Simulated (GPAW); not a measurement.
Write an ASE script for GPAW 26.7.0 that does the following.

```
Task                : equation of state
Functional          : LDA
Potentials or basis : the program's PAW data sets (release 1.2.1) made for this functional
Cutoff              : 600 eV
Basis               : pw
k mesh              : 4 × 4 × 3
Occupations         : fermi-dirac, width 0.05 eV
Spin                : no spin polarisation
Maxiter             : 150
Eos scales          : [0.94, 0.96, 0.98, 1.0, 1.02, 1.04, 1.06]
```

Crystal: Sb.

```
CELL_PARAMETERS angstrom
4.52770 0.00000 0.00000
0.00000 4.42110 0.00000
-1.32052 0.00000 6.36435
ATOMIC_POSITIONS crystal
Sb 0.33993 0.25000 0.68367
Sb 0.93664 0.75000 0.76276
Sb 0.06336 0.25000 0.23724
Sb 0.66007 0.75000 0.31633
```

This isn't the form of Sb at room conditions, which is rhombohedral.

One way to write it, as run:

run.py

```python
from ase import Atoms
from ase.eos import EquationOfState
from ase.io import Trajectory
from ase.units import GPa
from gpaw import GPAW, PW

atoms = Atoms(['Sb', 'Sb', 'Sb', 'Sb'],
              cell=[[4.5277, 0.0, 0.0],
                    [0.0, 4.4211, 0.0],
                    [-1.320519, 0.0, 6.364348]],
              scaled_positions=[[0.33993, 0.25, 0.68367],
                                [0.936638, 0.75, 0.762758],
                                [0.063362, 0.25, 0.237242],
                                [0.66007, 0.75, 0.31633]],
              pbc=True)

traj = Trajectory('eos.traj', 'w')
volumes, energies = [], []
for x in [0.94, 0.96, 0.98, 1.0, 1.02, 1.04, 1.06]:
    a = atoms.copy()
    a.set_cell(atoms.cell * x**(1 / 3), scale_atoms=True)
    calc = GPAW(mode=PW(600),
                xc='LDA',
                kpts={'size': (4, 4, 3), 'gamma': True},
                occupations={'name': 'fermi-dirac', 'width': 0.05},
                nbands=46,
                convergence={'density': 1e-05, 'energy': 1e-05},
                maxiter=150,
                txt=f'eos-{x:.2f}.txt')
    a.calc = calc
    energies.append(a.get_potential_energy(force_consistent=True))
    volumes.append(a.get_volume())
    p = -a.get_stress()[:3].mean() / GPa
    calc.write(f'eos-{x:.2f}.gpw')
    traj.write(a)
    print(f'{x:.2f} {volumes[-1]:10.4f} A^3 {energies[-1]:14.6f} eV {p:9.3f} GPa', flush=True)

v0, e0, B = EquationOfState(volumes, energies, eos='birchmurnaghan').fit()
print(f'V0 = {v0:.4f} A^3, E0 = {e0:.6f} eV, B0 = {B / GPa:.2f} GPa')
```

Potentials or basis: the program's PAW data sets (release 1.2.1) made for this functional, pw.

Run with:

```console
$ OMP_NUM_THREADS=1 python run.py
```

Results of the run:

```yaml
Equilibrium_volume: "29.55 Å³/atom (rough: see the caveat)"
Bulk_modulus_at_fixed_shape_and_positions: 60 GPa (rough)
```

Caveat: the minimum lies near or beyond the end of the volumes run; the cell was scaled at fixed shape and fractional positions, which overstates the stiffness of a crystal with free parameters, most of all of layers and chains.

It took 9.1 min on 1 thread of Arm Neoverse V2, with other jobs on the host, peak memory 0.72 GiB.
